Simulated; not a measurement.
Write the native input for the program that does the following.

* Task: relaxation of cell and atoms
* Functional: PBEsol
* Dispersion: D3(BJ)
* Potentials or basis: built-in PAW
* Cutoff: 420 eV (not typed: the program's choice for these potentials)
* k mesh: 10 × 10 × 5
* Occupations: fermi-dirac, width 0.05 eV
* Spin: no spin polarisation

CuO (Tenorite):

```xyz
4
Lattice="2.3418 -1.7113 0.0000 2.3418 1.7113 0.0000 -0.8500 0.0000 5.0579" Properties=species:S:1:pos:R:3 pbc="T T T"
Cu    0.7459   -0.8557    2.5289
Cu    1.1709    0.8557    0.0000
O     1.7043    0.2793    3.7934
O     2.1293   -0.2793    1.2645
```

These files were run (other wordings do the same):

input.yaml

```yaml
crystal:
  lattice:
    - [2.34185, -1.7113, 0.0]
    - [2.34185, 1.7113, 0.0]
    - [-0.8500274268, 0.0, 5.0578693947]
  atoms:
    - { symbol: Cu, position: [0.5, 0.0, 0.5] }
    - { symbol: Cu, position: [0.0, 0.5, 0.0] }
    - { symbol: O, position: [0.4184, 0.5816, 0.75] }
    - { symbol: O, position: [0.5816, 0.4184, 0.25] }
hamiltonian:
  xc: pbesol
  pseudopotentials: { kind: paw }
  dispersion: d3bj
kpoints:
  mp_grid: { grid: [10, 10, 5] }
scf:
  occupations: { method: fermi_dirac, width: 0.05 }
output:
  forces: true
  stress: true
relax:
  f_tol: 0.01
  max_steps: 40
  cell: { stress_tol: 0.05 }
```

Potentials or basis: built-in PAW.

Launch:

```console
$ dft run input.yaml --threads 2 --pin off --max-ram 5120MiB --backend cpu --events-out ev --progress --plain --runs-dir out
```

Results of the run:

```yaml
Relaxed_volume: 10.43 Å³/atom
Relaxed_cell: a = 2.864 Å, b = 2.864 Å, c = 5.085 Å, α = 90.00°, β = 90.00°, γ = 89.62°
Space_group_after_relaxing_to_0.05_Å: P4_2/mmc (No. 131)
Energy_gained_by_relaxing: 27.7 meV/atom
Ionic_steps: 23
Pressure_after_relaxing: 0.0 GPa
```

Caveat: the plane-wave basis is chosen anew once the cell has moved, so the energies of steps on either side of that aren't comparable; the pressure holds a Pulay correction of +0.7 GPa for the finite cutoff; the run has no spin polarisation; the PAW data sets come from PBE, with cores solved anew for the run's functional, which leaves a small shift of forces and pressure.

Wall time 90 s on 2 threads of Arm Neoverse V1, on a shared host, peak memory 0.42 GiB.
